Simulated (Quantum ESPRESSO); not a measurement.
# RbCl (Fm-3m) in Quantum ESPRESSO: notebook, part 2 of 2

Quantum ESPRESSO 7.5. Earlier steps stand in the parts before.

## Step 5: Band structure, r2SCAN

pw.in

```
&CONTROL
  calculation = 'scf'
  prefix = 'pwscf'
  outdir = './tmp'
  pseudo_dir = './pseudo'
  tprnfor = .true.
  tstress = .true.
  disk_io = 'low'
/
&SYSTEM
  ibrav = 0
  nat = 2
  ntyp = 2
  ecutwfc = 58
  nbnd = 14
  input_dft = 'r2scan'
  occupations = 'smearing'
  smearing = 'fd'
  degauss = 0.00367493
  nosym = .true.
/
&ELECTRONS
  conv_thr = 1d-08
  electron_maxstep = 120
  mixing_beta = 0.5
/
ATOMIC_SPECIES
Rb    85.4678 Rb_ONCV_PBE-1.2.upf
Cl    35.4500 Cl_ONCV_PBE-1.2.upf
CELL_PARAMETERS angstrom
   0.0000000000    3.2740000000    3.2740000000
   3.2740000000    0.0000000000    3.2740000000
   3.2740000000    3.2740000000    0.0000000000
ATOMIC_POSITIONS crystal
Rb     0.0000000000    0.0000000000    0.0000000000
Cl     0.5000000000    0.5000000000    0.5000000000
K_POINTS automatic
5 5 5 0 0 0
```

bands.in

```
&CONTROL
  calculation = 'bands'
  prefix = 'pwscf'
  outdir = './tmp'
  pseudo_dir = './pseudo'
  disk_io = 'low'
  verbosity = 'high'
/
&SYSTEM
  ibrav = 0
  nat = 2
  ntyp = 2
  ecutwfc = 58
  nbnd = 14
  input_dft = 'r2scan'
  occupations = 'smearing'
  smearing = 'fd'
  degauss = 0.00367493
  nosym = .true.
/
&ELECTRONS
  conv_thr = 1d-08
  electron_maxstep = 120
  mixing_beta = 0.5
  diago_full_acc = .true.
  startingwfc = 'random'
/
ATOMIC_SPECIES
Rb    85.4678 Rb_ONCV_PBE-1.2.upf
Cl    35.4500 Cl_ONCV_PBE-1.2.upf
CELL_PARAMETERS angstrom
   0.0000000000    3.2740000000    3.2740000000
   3.2740000000    0.0000000000    3.2740000000
   3.2740000000    3.2740000000    0.0000000000
ATOMIC_POSITIONS crystal
Rb     0.0000000000    0.0000000000    0.0000000000
Cl     0.5000000000    0.5000000000    0.5000000000
K_POINTS crystal
60
 0.0000000000  0.0000000000  0.0000000000 1
 0.0625000000  0.0000000000  0.0625000000 1
 0.1250000000  0.0000000000  0.1250000000 1
 0.1875000000  0.0000000000  0.1875000000 1
 0.2500000000  0.0000000000  0.2500000000 1
 0.3125000000  0.0000000000  0.3125000000 1
 0.3750000000  0.0000000000  0.3750000000 1
 0.4375000000  0.0000000000  0.4375000000 1
 0.5000000000  0.0000000000  0.5000000000 1
 0.5000000000  0.0625000000  0.5625000000 1
 0.5000000000  0.1250000000  0.6250000000 1
 0.5000000000  0.1875000000  0.6875000000 1
 0.5000000000  0.2500000000  0.7500000000 1
 0.4375000000  0.3125000000  0.7500000000 1
 0.3750000000  0.3750000000  0.7500000000 1
 0.3375000000  0.3375000000  0.6750000000 1
 0.3000000000  0.3000000000  0.6000000000 1
 0.2625000000  0.2625000000  0.5250000000 1
 0.2250000000  0.2250000000  0.4500000000 1
 0.1875000000  0.1875000000  0.3750000000 1
 0.1500000000  0.1500000000  0.3000000000 1
 0.1125000000  0.1125000000  0.2250000000 1
 0.0750000000  0.0750000000  0.1500000000 1
 0.0375000000  0.0375000000  0.0750000000 1
 0.0000000000  0.0000000000  0.0000000000 1
 0.0625000000  0.0625000000  0.0625000000 1
 0.1250000000  0.1250000000  0.1250000000 1
 0.1875000000  0.1875000000  0.1875000000 1
 0.2500000000  0.2500000000  0.2500000000 1
 0.3125000000  0.3125000000  0.3125000000 1
 0.3750000000  0.3750000000  0.3750000000 1
 0.4375000000  0.4375000000  0.4375000000 1
 0.5000000000  0.5000000000  0.5000000000 1
 0.5250000000  0.4500000000  0.5250000000 1
 0.5500000000  0.4000000000  0.5500000000 1
 0.5750000000  0.3500000000  0.5750000000 1
 0.6000000000  0.3000000000  0.6000000000 1
 0.6250000000  0.2500000000  0.6250000000 1
 0.5833333333  0.2500000000  0.6666666667 1
 0.5416666667  0.2500000000  0.7083333333 1
 0.5000000000  0.2500000000  0.7500000000 1
 0.5000000000  0.2857142857  0.7142857143 1
 0.5000000000  0.3214285714  0.6785714286 1
 0.5000000000  0.3571428571  0.6428571429 1
 0.5000000000  0.3928571429  0.6071428571 1
 0.5000000000  0.4285714286  0.5714285714 1
 0.5000000000  0.4642857143  0.5357142857 1
 0.5000000000  0.5000000000  0.5000000000 1
 0.4821428571  0.4821428571  0.5357142857 1
 0.4642857143  0.4642857143  0.5714285714 1
 0.4464285714  0.4464285714  0.6071428571 1
 0.4285714286  0.4285714286  0.6428571429 1
 0.4107142857  0.4107142857  0.6785714286 1
 0.3928571429  0.3928571429  0.7142857143 1
 0.3750000000  0.3750000000  0.7500000000 1
 0.6250000000  0.2500000000  0.6250000000 1
 0.5937500000  0.1875000000  0.5937500000 1
 0.5625000000  0.1250000000  0.5625000000 1
 0.5312500000  0.0625000000  0.5312500000 1
 0.5000000000  0.0000000000  0.5000000000 1
```

Potentials or basis: SG15 PBE 1.2.

Launch:

```sh
$ OMP_NUM_THREADS=1 mpirun -n 2 pw.x -nk 2 -in pw.in > pw.out
$ OMP_NUM_THREADS=1 mpirun -n 2 pw.x -nk 2 -in bands.in > bands.out
```

It took 1.7 min on 2 MPI ranks of Intel Xeon 6975P-C (Granite Rapids), shared host; peak memory 0.22 GiB.

It converged, with:

| Property | Result |
| --- | --- |
| Free energy | -1081.5374 eV |
| Pressure | 0.5 GPa |
| Band gap on the k mesh | 5.55 eV, direct |
| Band gap along the path | 5.55 eV, direct |

Levels at the corners of the path, in eV from the valence-band top:
```
point  band 6  band 7  band 8  band 9  band 10  band 11
    Γ    0.00    0.00    0.00    5.55     8.67     8.67
    X   -0.32   -0.10   -0.10    6.68     8.91    10.28
    W   -0.45   -0.24   -0.24    8.21     8.21    10.25
    K   -0.41   -0.28   -0.22    7.45     9.27     9.94
    Γ    0.00    0.00    0.00    5.55     8.67     8.67
    L   -0.88   -0.34   -0.34    8.27     8.57    10.98
    U   -0.41   -0.28   -0.22    7.45     9.27     9.94
    W   -0.45   -0.24   -0.24    8.21     8.21    10.25
    L   -0.88   -0.34   -0.34    8.27     8.57    10.98
    K   -0.41   -0.28   -0.22    7.45     9.27     9.94
    U   -0.41   -0.28   -0.22    7.45     9.27     9.94
    X   -0.32   -0.10   -0.10    6.68     8.91    10.28
```

Caveat: the potentials were made for another functional, which shifts forces and pressure; this potential file gives levels or pressures that part from those of other sets.

## Step 6: Overview

| level | potentials or basis | k mesh | cutoff (eV) | SCF threshold | form of the LDA correlation | symmetry | gap on the mesh (eV) | pressure (GPa) |
| --- | --- | --- | --- | --- | --- | --- | --- | --- |
| PBE | SSSP 1.3 efficiency PBE | 7 × 7 × 7 | 816 | 4e-10 Ry | - | - | 5.05 | 1.2 |
| LDA | GBRV 1.5 LDA | 7 × 7 × 7 | 612 | 4e-10 Ry | PZ81 | - | 4.59 | -1.4 |
| PBEsol | GBRV 1.5 PBEsol | 7 × 7 × 7 | 612 | 4e-10 Ry | - | - | 4.89 | -0.1 |
| r2SCAN | SG15 PBE 1.2 | 5 × 5 × 5 | 789 | 1e-08 Ry | - | off | 5.55 | 0.5 |

Alike in all rows: task band structure; no spin polarisation; cell as given; smearing fermi-dirac 0.05 eV.

Caveats: the potentials were made for another functional, which shifts forces and pressure (some runs); this potential file gives levels or pressures that part from those of other sets (some runs).

Total energies depend on the potentials used, so only differences within one code and one set of settings carry meaning.
